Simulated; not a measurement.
# Strain and the gap of Sr2NCl (R-3m)

A 4-atom cell of Sr2NCl started from a crystallographic database, relaxed with r2SCAN in a PAW code. It is trigonal, R-3m (No. 166); conventional cell a = 3.889 Å, c = 21.102 Å, 23.03 Å³ an atom. Sr has 3 N at 2.61 Å and 3 Cl at 3.13 Å; N has 6 Sr at 2.61 Å; Cl has 6 Sr at 3.13 Å.

The axes x, y and z are those of this cell:
```
Sr N Cl
1.0
     1.94426    1.12252    7.03393
    -1.94426    1.12252    7.03393
     0.00000   -2.24503    7.03393
Sr N Cl
2 1 1
Direct
  0.23020 0.23020 0.23020
  0.76980 0.76980 0.76980
  0.50000 0.50000 0.50000
  0.00000 0.00000 0.00000
```

Unstrained: With PBE the gap is 1.911 eV and direct, at F. r2SCAN gives a direct gap of 2.208 eV at F. The HSE06 gap is direct at F: 2.919 eV. Meshes: PBE 8×8×8, r2SCAN 8×8×8, HSE06 6×6×6. Strains are changes of length per length. After each strain the atoms were relaxed again with r2SCAN in this cell and within any symmetry left, so distortions that break it or need a larger cell weren't tested; points keep the names that they have in the unstrained zone. Calculated for a static, non-magnetic cell.

Changes of the least gap in eV (an overlap counts as a negative gap):

| strain | volume change (%) | space group | PBE | r2SCAN | HSE06 | energy rise, r2SCAN (meV/atom) |
| --- | --- | --- | --- | --- | --- | --- |
| biaxial +3.68 % in x and y, z held | +7.5 | R-3m | -0.191 | -0.030 | -0.261 | 24.4 |
| isotropic +5.0 % on every length | +15.8 | R-3m | -0.409 | -0.270 | -0.515 | 72.6 |
| uniaxial +0.71 % along x | +0.7 | C2/m | 0.000 | 0.000 | -0.002 | 0.4 |
| isotropic +0.9 % on every length | +2.7 | R-3m | +0.034 | +0.060 | -0.005 | 2.7 |

Biaxial +3.68 % in x and y, z held. HSE06: the gap goes from 2.919 to 2.658 eV (-0.261 eV); it turns from direct (F) to indirect (F → Γ). Stress change with r2SCAN, compression positive: xx -4.28, yy -4.28, zz -1.67 GPa.

Isotropic +5.0 % on every length. HSE06: the gap goes from 2.919 to 2.404 eV (-0.515 eV); it turns from direct (F) to indirect (H₂ → Γ). Stress change with r2SCAN, compression positive: xx -5.87, yy -5.87, zz -5.09 GPa.

Uniaxial +0.71 % along x, other directions held. HSE06: the gap goes from 2.919 to 2.917 eV (-0.002 eV); the edges move from F to F → F [(1/2, 1/2, 0)]; least and direct gap lie within 0.04 eV, so its kind isn't settled. Stress change with r2SCAN, compression positive: xx -0.72, yy -0.22, zz -0.19, yz -0.04 GPa.

Isotropic +0.9 % on every length. HSE06: the gap goes from 2.919 to 2.914 eV (-0.005 eV); it turns from direct (F) to indirect (F → Γ). Stress change with r2SCAN, compression positive: xx -1.38, yy -1.38, zz -1.26 GPa.

The runs are scalar-relativistic, without spin-orbit coupling.

Wall time of the runs with 4 atoms in the input: PBE single point (5 runs), 2.8 to 5.6 s each; r2SCAN single point (5 runs), 7.2 to 17 s each; HSE06 single point (5 runs), 2 to 3.3 min each. They ran on 4 threads of Arm Neoverse V1. Launch command: `dft run input.yaml --threads 4 --pin off --max-ram 4608MiB --backend cpu --events-out ev --progress --plain --runs-dir out`. Each time covers all that its run computed. The hosts were shared, and the program was a development build.
